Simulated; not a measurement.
## YS: relaxation of cell and atoms with PBEsol

Crystal: YS.

```
CELL_PARAMETERS angstrom
0.00000 2.74365 2.74365
2.74365 0.00000 2.74365
2.74365 2.74365 0.00000
ATOMIC_POSITIONS crystal
Y 0.50000 0.50000 0.50000
S 0.00000 0.00000 0.00000
```

```json
{"Program": "unnamed code", "Task": "relaxation of cell and atoms", "Functional": "PBEsol", "Potentials or basis": "built-in PAW", "Cutoff": "420 eV (not typed: the program's choice for these potentials)", "k mesh": "8 × 8 × 8", "Occupations": "fermi-dirac, width 0.05 eV", "Spin": "no spin polarisation"}
```

The relaxed volume is 20.37 Å³/atom. The relaxed cell is a = 3.862 Å, b = 3.862 Å, c = 3.862 Å, α = 60.00°, β = 60.00°, γ = 60.00°, the space group after relaxing (to 0.05 Å) is Fm-3m (No. 225) and the energy gained by relaxing is 1.3 meV/atom. The ionic steps are 3, the pressure after relaxing is 0.0 GPa and the band gap on the k mesh is none (metal or under the smearing width).

The path:
| step | energy change (eV) | largest force (eV/Å) | volume (Å³) |
| --- | --- | --- | --- |
| 1 | 0.0000 | 0.0000 | 41.31 |
| 2 | -0.0026 | 0.0000 | 40.74 |
| 3 | -0.0026 | 0.0000 | 40.74 |

Final structure:
```
Y S
1.0
     0.00000    2.73103    2.73103
     2.73103    0.00000    2.73103
     2.73103    2.73103    0.00000
Y S
1 1
Direct
  0.50000 0.50000 0.50000
  0.00000 0.00000 0.00000
```

Levels at points of the mesh, in eV from the Fermi level:
```
             k point  band 6  band 7  band 8  band 9  band 10  band 11  band 12  band 13
  (0.00, 0.00, 0.00)   -3.36   -3.36   -3.36   -0.20    -0.20    -0.20     0.66     0.66
 (0.00, 0.00, -0.50)   -7.16   -5.27   -5.27    2.03     2.78     2.87     2.87     5.92
(0.00, -0.50, -0.50)   -5.51   -4.08   -4.08   -2.40     1.94     3.28     3.93     3.93
```

It took 2.5 s on 2 threads of Arm Neoverse V2 (shared host), peak memory 0.3 GiB.

Caveat: the plane-wave basis is chosen anew once the cell has moved, so the energies of steps on either side of that aren't comparable; the PAW data sets come from PBE, with cores solved anew for the run's functional, which leaves a small shift of forces and pressure.
